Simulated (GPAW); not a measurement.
Runs of GPAW 26.7.0 on Lu. The structure is hexagonal, space group P6_3/mmc (No. 194). Conventional cell: a = 3.503 Å, b = 3.503 Å, c = 5.551 Å, α = 90.00°, β = 90.00°, γ = 120.00°. Lu (site symmetry -6m2) is surrounded by 12 Lu at 3.43 to 3.50 Å. 

```csv
task,level,potentials or basis,spin,cell,k mesh,maxiter,optimizer,fmax,max steps,band path,other keys,mesh quality,gap on the mesh (eV),pressure (GPa),relaxed volume (Å³/atom)
relaxation of cell and atoms,r2SCAN,"GPAW PAW data sets (gpaw-data 1.2.1), pw",off,relaxed,5 × 5 × 3,150,BFGS,0.02 eV/Å,60,-,-,coarse,none,0.0,29.44
relaxation of cell and atoms,rSCAN,"GPAW PAW data sets (gpaw-data 1.2.1), pw",off,relaxed,5 × 5 × 3,150,LBFGS,0.02 eV/Å,100,-,-,coarse,none,0.0,(a)
band structure,PBE,"GPAW PAW data sets (gpaw-data 1.2.1), pw","SOC, no magnetisation",as given,5 × 5 × 3,150,-,-,-,"GMKGALHA,LM,KH",-,coarse,-,-0.2,-
relaxation of cell and atoms,LDA,"the program's PAW data sets (release 1.2.1) made for this functional, pw",off,relaxed,5 × 5 × 3,150,BFGS,0.01 eV/Å,60,-,-,coarse,none,0.0,26.15
relaxation of cell and atoms,MS2,"GPAW PAW data sets (gpaw-data 1.2.1), pw",off,relaxed to 5 GPa,5 × 5 × 3,150,LBFGS,0.02 eV/Å,100,-,-,coarse,none,4.9,-
band structure,r2SCAN,"GPAW PAW data sets (gpaw-data 1.2.1), pw","SOC, no magnetisation",as given,5 × 5 × 3,150,-,-,-,"GMKGALHA,LM,KH",-,coarse,-,0.0,-
single point,PBE,"GPAW PAW data sets (gpaw-data 1.2.1), pw",off,as given,6 × 6 × 4,50,-,-,-,-,"several, not listed",not flagged,none,(b),-
```

Alike in all rows: cutoff (eV) 800; smearing fermi-dirac 0.05 eV.

Estimate the missing entries.

(a) 29.07; (b) -0.7.

Caveats: some runs use coarse meshes; one-centre terms of the f shell are cut off; the real-space grid changes only in steps as the cell moves (some runs); the PAW data sets were made with another functional, which shifts forces and pressure a little (some runs); spin-orbit coupling was added after a scalar SCF, so levels and gaps hold it while energy, forces, pressure and moments don't (some runs); this program's spin-orbit splittings come out too wide for heavy elements (some runs); the volume moved by -11 % from the deposited cell, more than functionals usually miss (some runs).

A k mesh can miss the band edges, and rows without SOC leave out spin-orbit coupling on Lu.

A gap of «none» marks a metal or a gap under the smearing width.

Wall time of the runs with 2 atoms in the input: PBE single point, 74 s; LDA cell relaxation, 3.6 min; PBE band structure, 3.6 min; r2SCAN cell relaxation, 6.1 min; r2SCAN band structure, 10 min; MS2 cell relaxation, 14 min; rSCAN cell relaxation, 20 min. They ran on one thread of various AMD EPYC and Arm Neoverse processors. This isn't a like-for-like benchmark. The hosts were shared, so the times are rough.
